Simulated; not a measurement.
## ZrSe2, vacancy hop by nudged elastic band

Run with:

```bash
dft run input.yaml --threads 4 --pin off --max-ram 8192MiB --backend cpu --events-out ev --progress --plain --runs-dir out
```

Input:

```yaml
crystal:
  lattice:
    - [7.53525711, -2.22e-06, 0.0]
    - [-3.76763048, 6.52572297, 0.0]
    - [0.0, 0.0, 12.2849752]
  atoms:
    - { symbol: Zr, position: [5.154e-05, -0.00078426, -0.0033438] }
    - { symbol: Se, position: [0.16570638, 0.33161427, 0.12450753] }
    - { symbol: Se, position: [0.34066834, 0.16982468, 0.37897801] }
    - { symbol: Zr, position: [0.00428576, 0.00299823, 0.50096981] }
    - { symbol: Se, position: [0.16589905, 0.33071454, 0.6266832] }
    - { symbol: Se, position: [0.33564064, 0.16902905, 0.87407369] }
    - { symbol: Zr, position: [-0.00638521, 0.50067454, -0.00211038] }
    - { symbol: Se, position: [0.33210799, 0.66762959, 0.37482481] }
    - { symbol: Zr, position: [-0.00317162, 0.49588856, 0.50068684] }
    - { symbol: Se, position: [0.1645757, 0.83242583, 0.62339505] }
    - { symbol: Se, position: [0.33304074, 0.668932, 0.87714759] }
    - { symbol: Zr, position: [0.49663932, -0.00028052, 0.00186254] }
    - { symbol: Se, position: [0.66706335, 0.33414984, 0.12716507] }
    - { symbol: Se, position: [0.83208259, 0.16866833, 0.37665609] }
    - { symbol: Zr, position: [0.49889297, 0.00149106, 0.49943774] }
    - { symbol: Se, position: [0.67087175, 0.33807478, 0.62560058] }
    - { symbol: Se, position: [0.837272, 0.17471496, 0.87458356] }
    - { symbol: Zr, position: [0.50227282, 0.49667592, -0.00079522] }
    - { symbol: Se, position: [0.66628875, 0.83584368, 0.12425935] }
    - { symbol: Se, position: [0.83640012, 0.66881952, 0.37572149] }
    - { symbol: Zr, position: [0.49916414, 0.49559069, 0.50170351] }
    - { symbol: Se, position: [0.66518715, 0.828696, 0.62536749] }
    - { symbol: Se, position: [0.83058171, 0.6671832, 0.87641936] }
kpoints:
  mp_grid: { grid: [2, 2, 1] }
magnetization:
  spin_polarized: false
scf:
  occupations: { method: fermi_dirac, width: 0.05 }
hamiltonian:
  pseudopotentials: { kind: paw }
  xc: pbe
basis:
  ecutwfc: 420
neb:
  images: 3
  relax_end_points: true
  climbing: true
  f_tol: 0.1
  max_iterations: 40
  order_check: false
  final_atoms:
    - { symbol: Zr, position: [5.154e-05, -0.00078426, -0.0033438] }
    - { symbol: Se, position: [0.16570638, 0.33161427, 0.12450753] }
    - { symbol: Se, position: [0.34066834, 0.16982468, 0.37897801] }
    - { symbol: Zr, position: [0.00428576, 0.00299823, 0.50096981] }
    - { symbol: Se, position: [0.16589905, 0.33071454, 0.6266832] }
    - { symbol: Se, position: [0.33564064, 0.16902905, 0.87407369] }
    - { symbol: Zr, position: [-0.00638521, 0.50067454, -0.00211038] }
    - { symbol: Se, position: [0.16305877, 0.82758217, 0.12486971] }
    - { symbol: Zr, position: [-0.00317162, 0.49588856, 0.50068684] }
    - { symbol: Se, position: [0.1645757, 0.83242583, 0.62339505] }
    - { symbol: Se, position: [0.33304074, 0.668932, 0.87714759] }
    - { symbol: Zr, position: [0.49663932, -0.00028052, 0.00186254] }
    - { symbol: Se, position: [0.66706335, 0.33414984, 0.12716507] }
    - { symbol: Se, position: [0.83208259, 0.16866833, 0.37665609] }
    - { symbol: Zr, position: [0.49889297, 0.00149106, 0.49943774] }
    - { symbol: Se, position: [0.67087175, 0.33807478, 0.62560058] }
    - { symbol: Se, position: [0.837272, 0.17471496, 0.87458356] }
    - { symbol: Zr, position: [0.50227282, 0.49667592, -0.00079522] }
    - { symbol: Se, position: [0.66628875, 0.83584368, 0.12425935] }
    - { symbol: Se, position: [0.83640012, 0.66881952, 0.37572149] }
    - { symbol: Zr, position: [0.49916414, 0.49559069, 0.50170351] }
    - { symbol: Se, position: [0.66518715, 0.828696, 0.62536749] }
    - { symbol: Se, position: [0.83058171, 0.6671832, 0.87641936] }
```

Origin of the cell: a database entry, scaled a little.

The cell is 2×2×2 cells of ZrSe2 with one Se taken out; atom 8 (Se) hops into the empty site, 3.75 Å away before the end points are relaxed. All atoms were shaken by about 0.02 Å first.

Output (shortened):

```
Warning: neb: disabling space-group detection — the band's intermediate images generally break the endpoint symmetry, so no spatial operation reduces the k-mesh or symmetrises the density, ex […]
Pseudopotentials: kind: paw
Pseudopotential: Zr, paw, valence charge 12, recommended cutoff 420 eV (normal), Zr.paw
Pseudopotential: Se, paw, valence charge 16, recommended cutoff 420 eV (normal), Se.paw
Functional definition: PBE
  exchange = pbe_x(kappa = kappa, mu = beta*pi^2/3)
  correlation = pbe_c(beta = beta)
parallel-image band execution: 3 concurrent image workers
NEB image 0
Crystal: 23 atoms, lattice volume = 604.089 Å³
Basis set: ecut = 420 eV, 11777 PW (Γ), exchange–correlation on 108×108×180 points (8 copies of the dense FFT grid, shifted against one another)
Bands: 202, of which v1, the nominal top of the filled ones, is band 168 counted from 1 (167 counted from 0)
[… 6 lines left out …]
Initial density: superposition of atomic densities (neutral atoms: chi_scale 0, normalization atom), corrected by the library's trained network
Functional: x = pbe(κ = 0.804, μ = 0.219515), c = pbe(β = 0.066725)
SCF iter   1: F=—  HF=-115535.054778 eV  Δρ=2.94e-3  dr2=1.66e-1  defer=38
SCF iter   2: F=—  HF=-115535.051107 eV  Δρ=1.91e-3  dr2=5.33e-2  defer=64
SCF iter   3: F=—  HF=-115535.042457 eV  Δρ=8.21e-4  dr2=1.76e-2  defer=64
[… 4 lines left out …]
SCF iter   8: F=—  HF=-115535.040412 eV  Δρ=7.38e-6  dr2=9.76e-7  defer=54
SCF iter   9: F=—  HF=-115535.040412 eV  Δρ=3.76e-6  dr2=2.65e-7  defer=54
SCF iter  10: F=-115535.040412 eV  HF=-115535.040412 eV  Δρ=1.81e-6  dr2=6.43e-8
NEB iter   1: max|band force component| = 1.034e0 eV/Å  barrier→ = 3.1245 eV  barrier← = 3.1247 eV  Δτ_max = 0.2000 Å  (56 SCF iters)
NEB iter   2: max|band force component| = 1.167e0 eV/Å  barrier→ = 2.5252 eV  barrier← = 2.5254 eV  Δτ_max = 0.2000 Å  (34 SCF iters)
NEB iter   3: max|band force component| = 9.663e-1 eV/Å  barrier→ = 1.9492 eV  barrier← = 1.9494 eV  Δτ_max = 0.2000 Å  (36 SCF iters)
NEB iter   4: max|band force component| = 6.103e-1 eV/Å  barrier→ = 1.7036 eV  barrier← = 1.7038 eV  Δτ_max = 0.0983 Å  (34 SCF iters)
NEB iter   5: max|band force component| = 2.196e-1 eV/Å  barrier→ = 1.6276 eV  barrier← = 1.6278 eV  CI = image 2  Δτ_max = 0.0868 Å  (34 SCF iters)
NEB iter   6: max|band force component| = 2.470e-1 eV/Å  barrier→ = 1.6022 eV  barrier← = 1.6024 eV  CI = image 2  Δτ_max = 0.0433 Å  (30 SCF iters)
NEB iter   7: max|band force component| = 1.077e-1 eV/Å  barrier→ = 1.5947 eV  barrier← = 1.5949 eV  CI = image 2  Δτ_max = 0.0268 Å  (27 SCF iters)
NEB iter   8: max|band force component| = 6.882e-2 eV/Å  barrier→ = 1.5876 eV  barrier← = 1.5878 eV  CI = image 2  Δτ_max = 0.0172 Å  (24 SCF iters)
NEB iter   9: max|band force component| = 3.629e-2 eV/Å  barrier→ = 1.5843 eV  barrier← = 1.5845 eV  CI = image 2  Δτ_max = 0.0000 Å  (8 SCF iters)
--- NEB band (5 images, 9 band iterations, 283 SCF iterations, 192 more in tests of the images' electronic states and relaxations of end points) ---
  forward barrier  = 1.584270 eV
  backward barrier = 1.584493 eV
  lagrangian_above_aufbau_ev (what the smearing adds, to first order; not taken off the barriers): saddle image -0.041842 eV, end points -0.075265 and -0.075964 eV
  climbing image's point = of an order that was not read
  energies are F+E_penalty+E_count in eV, relative to image 0
  image     s (Å)  Δ vs image 0  max|band force component| (eV/Å)
      0    0.0000      0.000000                                 —
      1    1.4844      0.525329                          2.951e-2
  *   2    2.9722      1.584270                          3.304e-2
      3    4.4326      0.539083                          3.629e-2
      4    5.8859     -0.000223                                 —
```

The converged band:

| image | path over all atoms (Å) | ΔF (eV) | Se x | y | z (Å) |
| --- | --- | --- | --- | --- | --- |
| 0 | 0.00 | 0.000 | 0.00 | 4.35 | 4.56 |
| 1 | 1.48 | 0.525 | -0.51 | 4.64 | 4.03 |
| 2 | 2.97 | 1.584 | -0.94 | 4.91 | 3.07 |
| 3 | 4.43 | 0.539 | -1.36 | 5.15 | 2.13 |
| 4 | 5.89 | 0.000 | -1.84 | 5.43 | 1.60 |

Highest image (2), forces in eV/Å:

```xyz
23
Lattice="7.535 0.000 0.000 -3.768 6.526 0.000 0.000 0.000 12.285" Properties=species:S:1:pos:R:3:forces:R:3 pbc="T T T" image=2
Zr   -0.049    0.043   -0.155   -0.031    0.013    0.001
Se    0.300    1.886    1.671   -0.008   -0.013   -0.005
Se    1.571    1.389    4.476    0.001    0.024    0.003
Zr   -0.199    0.099    6.143   -0.032    0.009    0.001
Se   -0.300    2.372    7.502   -0.007    0.008   -0.002
Se    2.191    0.883   10.956    0.000    0.002    0.000
Zr   -1.664    3.275    0.615    0.019    0.015    0.028
Se   -0.939    4.908    3.069   -0.014   -0.016   -0.012
Zr   -2.006    3.435    5.553    0.008    0.009   -0.002
Se   -1.897    5.454    7.321    0.010   -0.011    0.001
Se    0.027    4.361   11.114   -0.021    0.007   -0.004
Zr    3.879   -0.182    0.641    0.015    0.005   -0.014
Se    3.767    2.197    1.854   -0.010   -0.003    0.013
Se    5.659    1.084    4.299    0.003   -0.009   -0.013
Zr    3.532   -0.021    5.488    0.011    0.008    0.023
Se    3.868    2.105    7.414   -0.017    0.002    0.000
Se    5.551    1.163   11.022    0.013   -0.019    0.005
Zr    2.077    3.163    0.011    0.032   -0.021   -0.006
Se    2.306    5.341    1.676    0.007    0.015    0.000
Se    3.353    4.444    4.484   -0.006   -0.007    0.002
Zr    1.929    3.224    6.313    0.027   -0.027   -0.021
Se    1.534    5.584    7.476   -0.004    0.007   -0.001
Se    4.101    4.211   10.943    0.003    0.002    0.003
```

Barrier of this path: 1.58 eV forwards, 1.58 eV backwards, after 9 band iterations.

Caveats: no moments, though an odd count or open d shells may carry them; the k mesh is coarse if the cell is a metal; a small cell with a neutral vacancy and no spin, whose shape can make like sites unlike; the cell is held at a rescaled volume, and strain moves barriers; the hop was drawn among near neighbours and need not be the easiest path; few images and a loose tolerance, and neither the top nor the ends were tested for their order.

Time: 11 min on 4 threads of Arm Neoverse V1, on a shared host, peak memory 3.6 GiB, from the program's own first density.
